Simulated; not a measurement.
# CsHgF3: a trial structure relaxed, part 2 of 2

Aim: relax CsHgF3 from this start, structure reported for this formula (Pm-3m, No. 221), and see where it ends.

DFT PBE, scalar-relativistic, plane waves, PAW. Earlier steps stand in the parts before.

**4. Changing settings: scf.algorithm direct_min, f_tol 0.001, max_displacement 0.05**

Contents of input.yaml:

```yaml
crystal:
  lattice:
    - [4.57, 0.0, 0.0]
    - [0.0, 4.57, 0.0]
    - [0.0, 0.0, 4.57]
  atoms:
    - { symbol: Cs, position: [0.0, 0.0, 0.0] }
    - { symbol: Hg, position: [0.5, 0.5, 0.5] }
    - { symbol: F, position: [0.0, 0.5, 0.5] }
    - { symbol: F, position: [0.5, 0.0, 0.5] }
    - { symbol: F, position: [0.5, 0.5, 0.0] }
basis:
  ecutwfc: 420
kpoints:
  mp_grid: { grid: [6, 6, 6] }
hamiltonian:
  xc: pbe
scf:
  occupations: { method: gaussian, width: 0.02 }
  algorithm: direct_min
output:
  forces: true
  eigenvalues: true
  stress: true
relax:
  adjacent_minimum: "off"
  f_tol: 0.001
  max_steps: 80
  cell: { stress_tol: 0.05 }
  max_displacement: 0.05
```

Started as:

```bash
dft run input.yaml --threads 1 --pin off --max-ram 2560MiB --backend cpu --events-out ev --progress --plain --runs-dir out
```

Standard output, shortened:

```text
Warning: RAYON_NUM_THREADS=1 ignored (pool sized by the plan → 1); use --threads N
[...]
Pseudopotentials: kind: paw
Pseudopotential: Cs, paw, valence charge 9, recommended cutoff 420 eV (normal), Cs.paw
Pseudopotential: Hg, paw, valence charge 20, recommended cutoff 420 eV (normal), Hg.paw
Pseudopotential: F, paw, valence charge 7, recommended cutoff 420 eV (normal), F.paw
Functional definition: PBE
[...]
Crystal: 5 atoms, lattice volume = 95.444 Å³
Basis set: ecut = 420 eV, 1863 PW (Γ), exchange–correlation on 64×64×64 points (8 copies of the dense FFT grid, shifted against one another)
Bands: 30, of which v1, the nominal top of the filled ones, is band 25 counted from 1 (24 counted from 0)
Symmetry: 48 space group operations
Space group: Pm-3m (ITA 221), of the structure as read, at distance tolerance 4.6e-5 Å
k-points: 20 of 216
[...]
--- Stress (GPa, compression-positive) ---
        0.041821      -0.000000      -0.000000
       -0.000000       0.041821      -0.000000
       -0.000000      -0.000000       0.041821
  P = ⅓ Tr σ = 0.0418 GPa (0.418 kbar)
--- Band table (eV; the first three rows and the last of 20) ---
[...]
--- Relaxed structure (4 steps of the walk, 4 accepted, 2 SCFs on fresh bases) ---
  F+E_penalty+E_count = -21910.90551233 eV   max|allowed force component| = 1.449e-29 eV/Å   (the final SCF, on the basis selected at the relaxed cell)
  cell:  # Å, volume = 101.5901 Å³
    - [4.666061516214518, -6.098778157226247e-34, 2.5679065925163143e-34]
    - [-1.1234591342258875e-33, 4.666061516214518, 1.2839532962581572e-34]
    - [2.5679065925163143e-34, 0.0, 4.666061516214518]
  atoms:
    - { symbol: Cs, position: [8.428577437138274e-34, 2.2476206499042187e-34, 2.2476206499030488e-35] }
    - { symbol: Hg, position: [0.5, 0.5, 0.5] }
    - { symbol: F, position: [-7.866672274666046e-34, 0.5, 0.5] }
    - { symbol: F, position: [0.5, 6.742861949715189e-34, 0.5] }
    - { symbol: F, position: [0.5, 0.5, 3.596193039847898e-34] }
```

Wall time 61 s (1 thread of Arm Neoverse V2, shared host); peak memory 0.45 GiB.

| run | ending | energy change | pressure (GPa) | gap (eV) | force (eV/Å) | cycles | time |
| --- | --- | --- | --- | --- | --- | --- | --- |
| step 3 | converged | 0 | 0.0 | 0.67 | 0.00 | - | 22 s |
| variant | converged | 0.0 meV/atom | 0.0 | 0.67 | 0.00 | - | 61 s |

With the changed solver, convergence setting and walk settings the energy agrees within 0.5 meV/atom.

**5. Second relaxation**

Contents of input.yaml:

```yaml
crystal:
  lattice:
    - [4.6660311067, 0.0, 0.0]
    - [0.0, 4.6660311067, 0.0]
    - [0.0, 0.0, 4.6660311067]
  atoms:
    - { symbol: Cs, position: [0.0, 0.0, 0.0] }
    - { symbol: Hg, position: [0.5, 0.5, 0.5] }
    - { symbol: F, position: [0.0, 0.5, 0.5] }
    - { symbol: F, position: [0.5, 0.0, 0.5] }
    - { symbol: F, position: [0.5, 0.5, 0.0] }
basis:
  ecutwfc: 420
kpoints:
  mp_grid: { grid: [6, 6, 6] }
hamiltonian:
  xc: pbe
scf:
  occupations: { method: gaussian, width: 0.02 }
output:
  forces: true
  stress: true
  eigenvalues: true
relax:
  adjacent_minimum: "off"
  f_tol: 0.01
  max_steps: 80
  cell: { stress_tol: 0.05 }
```

Started as:

```bash
dft run input.yaml --threads 1 --pin off --max-ram 2560MiB --backend cpu --events-out ev --progress --plain --runs-dir out
```

Standard output, shortened:

```text
Warning: RAYON_NUM_THREADS=1 ignored (pool sized by the plan → 1); use --threads N
[...]
Pseudopotentials: kind: paw
Pseudopotential: Cs, paw, valence charge 9, recommended cutoff 420 eV (normal), Cs.paw
Pseudopotential: Hg, paw, valence charge 20, recommended cutoff 420 eV (normal), Hg.paw
Pseudopotential: F, paw, valence charge 7, recommended cutoff 420 eV (normal), F.paw
Functional definition: PBE
[...]
Crystal: 5 atoms, lattice volume = 101.588 Å³
Basis set: ecut = 420 eV, 1935 PW (Γ), exchange–correlation on 64×64×64 points (8 copies of the dense FFT grid, shifted against one another)
Bands: 30, of which v1, the nominal top of the filled ones, is band 25 counted from 1 (24 counted from 0)
Symmetry: 48 space group operations
Space group: Pm-3m (ITA 221), of the structure as read, at distance tolerance 4.7e-5 Å
k-points: 20 of 216
[...]
  atom   3  F      0.00000000    -0.00000000     0.00000000
  atom   4  F      0.00000000    -0.00000000     0.00000000
  atom   5  F     -0.00000000     0.00000000     0.00000000
[...]
--- Stress (GPa, compression-positive) ---
        0.042782       0.000000       0.000000
       -0.000000       0.042782       0.000000
        0.000000       0.000000       0.042782
  P = ⅓ Tr σ = 0.0428 GPa (0.428 kbar)
--- Band table (eV; the first three rows and the last of 20) ---
[...]
--- Relaxed structure (1 steps of the walk, 1 accepted, 1 SCFs on fresh bases) ---
  F+E_penalty+E_count = -21910.90551638 eV   max|allowed force component| = 1.136e-28 eV/Å   (the final SCF, on the basis selected at the relaxed cell)
  cell:  # Å, volume = 101.5881 Å³
    - [4.6660311067, 0.0, 0.0]
    - [0.0, 4.6660311067, 0.0]
    - [0.0, 0.0, 4.6660311067]
  atoms:
    - { symbol: Cs, position: [0.0, 0.0, 0.0] }
    - { symbol: Hg, position: [0.5, 0.5, 0.5] }
    - { symbol: F, position: [0.0, 0.5, 0.5] }
    - { symbol: F, position: [0.5, 0.0, 0.5] }
    - { symbol: F, position: [0.5, 0.5, 0.0] }
```

Run time: 8.1 s. Hardware: 1 thread of Arm Neoverse V2, shared host; peak memory 0.38 GiB.

Relaxation path:

```csv
step,energy from step 1 (eV/cell),largest force component (eV/Å),pressure (GPa),volume (Å³)
1,0.0000,0.0000,0.04,101.59
2,0.0000,0.0000,0.04,101.59
```

Step 1 is the start. Step 2 repeats the geometry before it on a plane-wave basis chosen anew for that cell, so its energy need not be comparable with the rows above.

|  | before | after | change |
| --- | --- | --- | --- |
| a (Å) | 4.666 | 4.666 | 0.0 % |
| b (Å) | 4.666 | 4.666 | 0.0 % |
| c (Å) | 4.666 | 4.666 | 0.0 % |
| volume (Å³/atom) | 20.32 | 20.32 | 0.0 % |
| shortest distance (Å) | 2.333 | 2.333 | 0.0 % |
| space group (0.01 Å) | Pm-3m | Pm-3m | same |

Forces and stress were held to the start's 48 operations: a distortion of lower symmetry was not tested.

**6. Results**

What follows sums up all 2 parts. Changes of volume or cell count from the first structure of part 1.

Formation energies count from the elements, computed with the same settings in runs not shown here.

| quantity | value |
| --- | --- |
| cell | a = 4.666 Å, b = 4.666 Å, c = 4.666 Å, α = 90.00°, β = 90.00°, γ = 90.00° |
| space group | Pm-3m (No. 221) |
| volume | 20.32 Å³/atom |
| gap on the mesh | 0.67 eV |
| formation energy from the elements | -1.984 eV/atom |

**Reading.** The space group stayed Pm-3m, and from the first guess the volume went from 19.09 to 20.32 Å³/atom. With -1.98 eV/atom it lies under the elements, which doesn't yet make it stable against other compounds of them. These runs have no spin-orbit coupling; with Hg it would split and shift bands.

The gaps are Kohn-Sham values of a semilocal functional, not quasiparticle or optical gaps. Such gaps usually fall short of the measured ones; spin-orbit coupling, left out here, narrows gaps with Hg, so the two errors partly cancel.
